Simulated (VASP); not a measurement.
# Si2N2O (Sinoite) (Cmc2_1) in VASP: further runs

Runs on Si2N2O (Sinoite). Level: PBEsol. Tasks: single point.

Program: VASP 6.6.1. These are calculated values, not measurements. Logs are shortened: lines on timing, memory, paths and dates and some standing lists are left out, and cuts for length are marked.

### 1 The undisturbed crystal

Symmetry: Cmc2_1, No. 36, orthorhombic system. Conventional cell: a = 8.869 Å, b = 5.493 Å, c = 4.849 Å, α = 90.00°, β = 90.00°, γ = 90.00°. Si (site symmetry 1) is surrounded by 1 O at 1.65 Å and 3 N at 1.67 to 1.76 Å. O (site symmetry m) is surrounded by 2 Si at 1.65 Å. N (site symmetry 1) is surrounded by 3 Si at 1.67 to 1.76 Å.

### 2 Single point, PBEsol

INCAR

```
PREC = Accurate
ENCUT = 450
EDIFF = 1E-7
ISMEAR = 0
SIGMA = 0.05
LREAL = False
LASPH = True
NELM = 100
ALGO = Normal
ISIF = 2
LWAVE = False
LCHARG = False
GGA = PS
ADDGRID = False
```

KPOINTS

```
Automatic mesh
0
Gamma
  2 2 1
```

POSCAR

```
Si2N2O
1.0
    4.4345000000     -2.7465000000      0.0000000000
    4.4345000000      2.7465000000      0.0000000000
    0.0000000000      0.0000000000      4.8490000000
Si O N
4 2 4
Direct
    0.0327150000      0.3132170000      0.2437050000
    0.9546230000      0.6717950000      0.7300690000
    0.6838960000      0.9511570000      0.2380280000
    0.3355470000      0.0096600000      0.7458680000
    0.7771300000      0.2224410000      0.2793410000
    0.2073350000      0.7847830000      0.7801690000
    0.1029240000      0.3148440000      0.9005620000
    0.9145430000      0.6550820000      0.3864080000
    0.6521980000      0.9094290000      0.8792720000
    0.3567230000      0.0732840000      0.3779720000
```

Potentials or basis: VASP PAW PBE potentials, release 64 (Si, O, N).

Run with:

```bash
cat potpaw_PBE.64/Si/POTCAR potpaw_PBE.64/O/POTCAR potpaw_PBE.64/N/POTCAR > POTCAR
mpirun -np 1 vasp_std > vasp.out
```

OUTCAR:

```text
PREC = Accurate
   ENCUT = 450
   EDIFF = 1E-7
   ISMEAR = 0
   LREAL = False
   LASPH = True
   NELM = 100
   ISIF = 2
   GGA = PS

 Found      4 irreducible k-points:

 Following reciprocal coordinates:
            Coordinates               Weight
  0.000000  0.000000  0.000000      1.000000
  0.500000  0.000000  0.000000      1.000000
  0.000000  0.500000  0.000000      1.000000
  0.500000  0.500000  0.000000      1.000000
   k-points           NKPTS =      4   k-points in BZ     NKDIM =      4   number of bands    NBANDS=     30
   number of dos      NEDOS =    301   number of ions     NIONS =     10
   total plane-waves  NPLWV =  46656
   dimension x,y,z NGX =    36 NGY =   36 NGZ =   36
   dimension x,y,z NGXF=    72 NGYF=   72 NGZF=   72
   ions per type =               4   2   4
   NGX,Y,Z   is equivalent  to a cutoff of  11.47, 11.47, 12.34 a.u.
   NGXF,Y,Z  is equivalent  to a cutoff of  22.95, 22.95, 24.68 a.u.
 SYSTEM =  unknown system
   PREC   = accura    normal or accurate (medium, high low for compatibility)
   ISTART =      0    job   : 0-new  1-cont  2-samecut
   ICHARG =      2    charge: 1-file 2-atom 10-const
   ISPIN  =      1    spin polarized calculation?
   LNONCOLLINEAR =      F non collinear calculations
   LSORBIT =      F    spin-orbit coupling
   LASPH  =      T    aspherical Exc in radial PAW
   ENCUT  =  450.0 eV  33.07 Ry    5.75 a.u.   9.02  9.02  8.39*2*pi/ulx,y,z
   NELM   =    100;   NELMIN=  2; NELMDL= -5     # of ELM steps
   EDIFF  = 0.1E-06   stopping-criterion for ELM
   LREAL  =      F    real-space projection
   EDIFFG = 0.1E-05   stopping-criterion for IOM
   NSW    =      0    number of steps for IOM
   IBRION =     -1    ionic relax: 0-MD 1-quasi-New 2-CG
   NFREE  =      0    steps in history (QN), initial steepest desc. (CG)
   ISIF   =      2    stress and relaxation
   ISYM   =      2    0-nonsym 1-usesym 2-fastsym
   POTIM  = 0.5000    time-step for ionic-motion
   TEBEG  =    0.0;   TEEND  =   0.0 temperature during run
   PSTRESS=    0.0 pullay stress
   NELECT =      48.0000    total number of electrons
   NUPDOWN=      -1.0000    fix difference up-down
   EMIN   =  10.00;   EMAX   =-10.00  energy-range for DOS
   EFERMI =   0.00;   METHOD = LEGACY
   ISMEAR =     0;   SIGMA  =   0.05  broadening in eV -4-tet -1-fermi 0-gaus
   EFERMI_NEDOS =   21; number of points for ismear=-14 and -15
   IALGO  =     38    algorithm
   IMIX   =      4    mixing-type and parameters
     AMIX     =   0.40;   BMIX     =  1.00
     AMIX_MAG =   1.60;   BMIX_MAG =  1.00
  volume/ion in A,a.u.               =      11.81        79.71
  Fermi-wavevector in a.u.,A,eV,Ry     =   1.212606  2.291493 20.006192  1.470414
  Thomas-Fermi vector in A             =   2.348085
   LORBIT       =      0    0 simple, 1 ext, 2 COOP (PROOUT), +10 PAW based schemes
   GGA     = PS    functional components
   LHFCALC =     F    Hartree Fock is set to
   AEXX    =    0.0000 exact exchange contribution
   IVDW    =     0    specifies the selected vdW correction
   LEPSILON=     F    determine dielectric tensor
   LRPA    =     F    only Hartree local field effects (RPA)
 non-spin polarized calculation
 Gauss-broadening in eV      SIGMA  =   0.05
  energy-cutoff  :      450.00
  volume of cell :      118.12
 maximum number of plane-waves:      2586
   NGX = 19   NGY = 19   NGZ = 17

 number of electron      47.9999999 magnetization

 Free energy of the ion-electron system (eV)
  ---------------------------------------------------
  ext. energy  EPLUGINS =         0.00000000
  ---------------------------------------------------
  free energy    TOTEN  =       -84.45866786 eV

  energy without entropy =      -84.45866786  energy(sigma->0) =      -84.45866786

 E-fermi :   4.1931     XC(G=0): -10.0191

 val. band max:        3.9333303934   @ k =   0.0000   0.0000   0.0000
 cond. band min:       8.9300216396   @ k =   0.0000   0.0000   0.0000
 fundamental gap:      4.9966912462
 Fermi energy:         4.1930872293

 k-point     1 :       0.0000    0.0000    0.0000
  band No.  band energies     occupation
      1     -15.1482      2.00000
      2     -14.5378      2.00000
      3     -12.3933      2.00000
      4     -10.9268      2.00000
      5     -10.5340      2.00000
      6      -9.9203      2.00000
      7      -5.0001      2.00000
      8      -4.8683      2.00000
      9      -4.3797      2.00000
     10      -2.3546      2.00000
     11      -1.7070      2.00000
     12      -1.5789      2.00000
     13      -1.1685      2.00000
     14      -0.6091      2.00000
     15      -0.0205      2.00000
     16       0.7195      2.00000
     17       1.2476      2.00000
     18       1.7190      2.00000
     19       1.9625      2.00000
     20       2.2106      2.00000
     21       2.4316      2.00000
     22       2.6395      2.00000
     23       3.2992      2.00000
     24       3.9333      2.00000
     25       8.9300      0.00000
     26      10.0657      0.00000
     27      10.4663      0.00000
     28      11.3545      0.00000
     29      11.8028      0.00000
     30      12.1753      0.00000

 k-point     2 :       0.5000    0.0000    0.0000
  band No.  band energies     occupation
      1     -14.8989      2.00000
      2     -14.5901      2.00000
      3     -12.5123      2.00000
      4     -11.6898      2.00000
      5     -10.4247      2.00000
      6      -9.6823      2.00000
      7      -4.7597      2.00000
      8      -4.1675      2.00000
      9      -3.2093      2.00000
     10      -2.9596      2.00000
     11      -2.2784      2.00000
     12      -1.5248      2.00000
     13      -0.9504      2.00000
     14      -0.4143      2.00000
     15      -0.1011      2.00000
     16       0.5919      2.00000
     17       0.8733      2.00000
     18       1.1768      2.00000
     19       1.6673      2.00000
     20       1.8335      2.00000
     21       2.1729      2.00000
     22       2.7004      2.00000
     23       3.1054      2.00000
     24       3.8296      2.00000
     25      10.1410      0.00000
     26      10.5758      0.00000
     27      10.9912      0.00000
     28      11.2619      0.00000
     29      11.6407      0.00000
     30      12.3986      0.00000

 k-point     3 :       0.0000    0.5000    0.0000
  band No.  band energies     occupation
      1     -14.9204      2.00000
      2     -14.5843      2.00000
      3     -12.4202      2.00000
      4     -11.7651      2.00000
      5     -10.4062      2.00000
      6      -9.6930      2.00000
      7      -4.8172      2.00000
      8      -4.3302      2.00000
      9      -3.1149      2.00000
     10      -2.8175      2.00000
     11      -2.3343      2.00000
     12      -1.3073      2.00000
     13      -0.9390      2.00000
     14      -0.6571      2.00000
     15       0.0393      2.00000
     16       0.4595      2.00000
     17       0.8950      2.00000
     18       1.2628      2.00000
     19       1.6536      2.00000
     20       1.7907      2.00000
     21       2.2449      2.00000
     22       2.6156      2.00000
     23       3.3576      2.00000
     24       3.5367      2.00000
     25      10.3136      0.00000
     26      10.7740      0.00000
     27      10.9475      0.00000
     28      11.2435      0.00000
     29      11.8836      0.00000
     30      12.1081      0.00000

 k-point     4 :       0.5000    0.5000    0.0000
  band No.  band energies     occupation
      1     -14.7633      2.00000
      2     -14.5490      2.00000
      3     -13.1800      2.00000
      4     -10.9008      2.00000
      5     -10.5146      2.00000
      6      -9.8890      2.00000
      7      -5.0880      2.00000
      8      -3.5887      2.00000
      9      -3.2843      2.00000
     10      -2.6916      2.00000
     11      -2.3247      2.00000
     12      -1.8232      2.00000
     13      -1.4365      2.00000
     14      -0.7296      2.00000
     15       0.3928      2.00000
     16       0.8785      2.00000
     17       0.9258      2.00000
     18       1.0860      2.00000
     19       1.5922      2.00000
     20       1.7362      2.00000
     21       2.1079      2.00000
     22       2.8449      2.00000
     23       3.5653      2.00000
     24       3.6714      2.00000
     25      10.1134      0.00000
     26      10.4471      0.00000
     27      10.7821      0.00000
     28      11.2640      0.00000
     29      11.5241      0.00000
     30      11.8833      0.00000

------------------------ aborting loop because EDIFF is reached ----------------------------------------

  FORCE on cell =-STRESS in cart. coord.  units (eV):
  Direction    XX          YY          ZZ          XY          YZ          ZX
  --------------------------------------------------------------------------------------
  -------------------------------------------------------------------------------------
  Total       -0.7880409      9.6514898     -2.9708836     -4.1898232      0.2612086      0.7113493
  in kB      -10.6893898    130.9177383    -40.2985830    -56.8329028      3.5431669      9.6491054
  external PRESSURE =      26.6432552 kB  Pullay stress =       0.0000000 kB

 VOLUME and BASIS-vectors are now :
 -----------------------------------------------------------------------------
  energy-cutoff  :      450.00
  volume of cell :      118.12
      direct lattice vectors                 reciprocal lattice vectors
     4.434500000 -2.746500000  0.000000000     0.112752283 -0.182049882  0.000000000
     4.434500000  2.746500000  0.000000000     0.112752283  0.182049882  0.000000000
     0.000000000  0.000000000  4.849000000     0.000000000  0.000000000  0.206228088

 POSITION                                       TOTAL-FORCE (eV/Angst)
 -----------------------------------------------------------------------------------
      1.53404      0.77040      1.18173         0.111498     -0.401477     -0.689819
      7.21235     -0.77679      3.54010         1.542837     -3.472783      1.491575
      7.25064      0.73403      1.15420         2.442077      2.737803     -1.956894
      1.53082     -0.89505      3.61671        -1.063942      1.994078     -3.028893
      4.43260     -1.52345      1.35452        -1.718090     -0.612302      0.342805
      4.39955      1.58596      3.78304        -2.104745     -0.273031      0.079577
      1.85259      0.58204      4.36683         1.638396      3.496329     -1.450996
      6.96050     -0.71261      1.87369        -0.884735     -2.347396      0.132730
      6.92503      0.70648      4.26359         1.427523     -2.036091      2.416151
      1.90687     -0.77847      1.83279        -1.390820      0.914870      2.663764
 -----------------------------------------------------------------------------------
    total drift:                                0.000278     -0.000033     -0.000322

  FREE ENERGIE OF THE ION-ELECTRON SYSTEM (eV)
  ---------------------------------------------------
  free  energy   TOTEN  =       -84.4586678552 eV

  energy  without entropy=      -84.4586678552  energy(sigma->0) =      -84.45866786
```

Run time: 8.9 s. Hardware: 1 thread of Intel Xeon 6975P-C (Granite Rapids), shared host; peak memory 0.2 GiB.

These settings aren't checked as converged: the numbers below hold their error.

What came out:

```
Free energy            : -84.4587 eV
Largest force          : 4.158 eV/Å
Band gap on the k mesh : 5.00 eV, direct
```

Caveat: the k mesh is coarse (spacing up to 1.30 Å⁻¹), so the values aren't converged; the cutoff is under 1.25 times the usual one of these potentials, so pressure, stress and relaxed cells hold a basis-set (Pulay) error; the PAW data sets were made with another functional, which shifts forces and pressure a little.

### 3 Single point, PBEsol

Edit INCAR of step 2 so:

```diff
@@ -1,3 +1,3 @@
 PREC = Accurate
-ENCUT = 450
+ENCUT = 550
 EDIFF = 1E-7
```

KPOINTS is that of step 2.

POSCAR is that of step 2.

Potentials or basis: VASP PAW PBE potentials, release 64 (Si, O, N).

Run with:

```bash
cat potpaw_PBE.64/Si/POTCAR potpaw_PBE.64/O/POTCAR potpaw_PBE.64/N/POTCAR > POTCAR
mpirun -np 1 vasp_std > vasp.out
```

Run time: 12 s. Hardware: 1 thread of Intel Xeon 6975P-C (Granite Rapids), shared host; peak memory 0.23 GiB.

The run converged, but some of its settings lie outside the range that counts as converged, so its numbers aren't taken as properties of the crystal.

What came out:

| Quantity | Value |
| --- | --- |
| Free energy | -84.4488 eV |
| Pressure | 3.7 GPa |
| Largest force | 4.155 eV/Å |
| Band gap on the k mesh | 5.00 eV, direct |

Caveat: the k mesh is coarse (spacing up to 1.30 Å⁻¹), so the values aren't converged; the PAW data sets were made with another functional, which shifts forces and pressure a little.

### 4 Single point, PBEsol

Edit INCAR of step 3 so:

```diff
@@ -1,3 +1,3 @@
 PREC = Accurate
-ENCUT = 550
+ENCUT = 400
 EDIFF = 1E-7
```

KPOINTS

```
Automatic mesh
0
Gamma
  2 2 2
```

POSCAR is that of step 3.

Run with:

```bash
cat potpaw_PBE.64/Si/POTCAR potpaw_PBE.64/O/POTCAR potpaw_PBE.64/N/POTCAR > POTCAR
mpirun -np 1 vasp_std > vasp.out
```

Run time: 11 s. Hardware: 1 thread of Intel Xeon 6975P-C (Granite Rapids), shared host; peak memory 0.18 GiB.

The run converged, but some of its settings lie outside the range that counts as converged, so its numbers aren't taken as properties of the crystal.

What came out:

```yaml
Free_energy: -84.1262 eV
Largest_force: 4.014 eV/Å
Band_gap_on_the_k_mesh: 4.97 eV, indirect (least direct gap 4.99 eV)
```

Caveat: the k mesh is coarse (spacing up to 0.67 Å⁻¹), so the values aren't converged; the cutoff is under 1.25 times the usual one of these potentials, so pressure, stress and relaxed cells hold a basis-set (Pulay) error; the PAW data sets were made with another functional, which shifts forces and pressure a little.

### 5 Single point, PBEsol

Edit INCAR of step 4 so:

```diff
@@ -1,3 +1,3 @@
 PREC = Accurate
-ENCUT = 400
+ENCUT = 450
 EDIFF = 1E-7
```

KPOINTS is that of step 4.

POSCAR is that of step 4.

Run with:

```bash
cat potpaw_PBE.64/Si/POTCAR potpaw_PBE.64/O/POTCAR potpaw_PBE.64/N/POTCAR > POTCAR
mpirun -np 1 vasp_std > vasp.out
```

Wall time 14 s (1 thread of Intel Xeon 6975P-C (Granite Rapids), shared host); peak memory 0.2 GiB.

These settings aren't checked as converged: the numbers below hold their error.

What came out:

```
Free energy            : -84.1112 eV
Largest force          : 4.005 eV/Å
Band gap on the k mesh : 4.98 eV, indirect (least direct gap 4.99 eV)
```

Caveat: the k mesh is coarse (spacing up to 0.67 Å⁻¹), so the values aren't converged; the cutoff is under 1.25 times the usual one of these potentials, so pressure, stress and relaxed cells hold a basis-set (Pulay) error; the PAW data sets were made with another functional, which shifts forces and pressure a little.

### 6 For comparison

An earlier run on the cell as given: functional PBE; potentials or basis VASP PAW PBE potentials, release 64 (Si, O, N); cutoff 520 eV; k mesh 6 × 6 × 6; occupations fermi-dirac, width 0.05 eV; no spin polarisation.

- Pressure: 6.2 GPa
- Largest force: 2.204 eV/Å
- Band gap on the k mesh: 5.21 eV, direct
